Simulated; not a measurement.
## LaSb: the effect of functional

LaSb:

```
La Sb
1.0
     0.00000    3.26649    3.26649
     3.26649    0.00000    3.26649
     3.26649    3.26649    0.00000
La Sb
1 1
Direct
  0.00000 0.00000 0.00000
  0.50000 0.50000 0.50000
```

The cell isn't the ideal one: volume scaled by 1.02.

Alike in all runs:

- Program: an electronic-structure code
- Task: single point
- Potentials or basis: built-in PAW
- k mesh: 7 × 7 × 7
- Occupations: fermi-dirac, width 0.05 eV
- Spin: no spin polarisation

| functional | cutoff | pressure (GPa) |
| --- | --- | --- |
| LDA | 420 eV (not typed: the program's choice for these potentials) | ? |
| PBEsol | 420 eV (not typed: the program's choice for these potentials) | -2.0 |
| r2SCAN | 500 eV (not typed: the program's choice for these potentials) | 0.8 |

What does the run with functional LDA give?

Pressure -3.3 GPa.

Caveats: the PAW data sets come from PBE, with cores solved anew for the run's functional, which leaves a small shift of forces and pressure; the magnetic or orbital state may not be the lowest (some runs).

Wall time of the runs with 2 atoms in the input: PBEsol single point, 0.79 s; LDA single point, 0.85 s; r2SCAN single point, 1.6 s. They ran on 2 threads of Intel Xeon 6975P-C (Granite Rapids). The times give a sense of scale, and aren't a controlled comparison. The hosts were shared with other jobs. The program was a development build.
